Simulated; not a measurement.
MnIr: the effect of functional

The system is MnIr.

```
Ir Mn
1.0
     2.76177    0.00000    0.00000
     0.00000    2.76177    0.00000
     0.00000    0.00000    3.69094
Ir Mn
1 1
Direct
  0.00000 0.00000 0.00000
  0.50000 0.50000 0.50000
```

The cell isn't the ideal one: volume scaled by 1.04.

Alike in all runs:

```yaml
Program: an electronic-structure code
Task: single point
Potentials_or_basis: built-in PAW
k_mesh: 10 × 10 × 7
Occupations: fermi-dirac, width 0.05 eV
Spin: collinear spin, ferromagnetic start
Starting_moments: "[0.6, 4.0] μB"
```

```csv
functional,cutoff,pressure (GPa),moment (μB)
LDA,420 eV (not typed: the program's choice for these potentials),-33.7,1.59
PBEsol,420 eV (not typed: the program's choice for these potentials),?,?
r2SCAN,500 eV (not typed: the program's choice for these potentials),-3.6,3.29
```

Q: What does the run with functional PBEsol give?

A: Pressure -16.3 GPa; moment 2.79 μB.

Caveats: the PAW data sets come from PBE, with cores solved anew for the run's functional, which leaves a small shift of forces and pressure; the starting moments weren't kept; the magnetic or orbital state may not be the lowest (some runs).

Wall-clock times with 2 atoms in the input: LDA single point, 7.1 s; r2SCAN single point, 20 s; PBEsol single point, 27 s. They ran on 2 threads of AMD EPYC (Zen 3). This isn't a like-for-like benchmark. The hosts were shared, and the program was a development build.
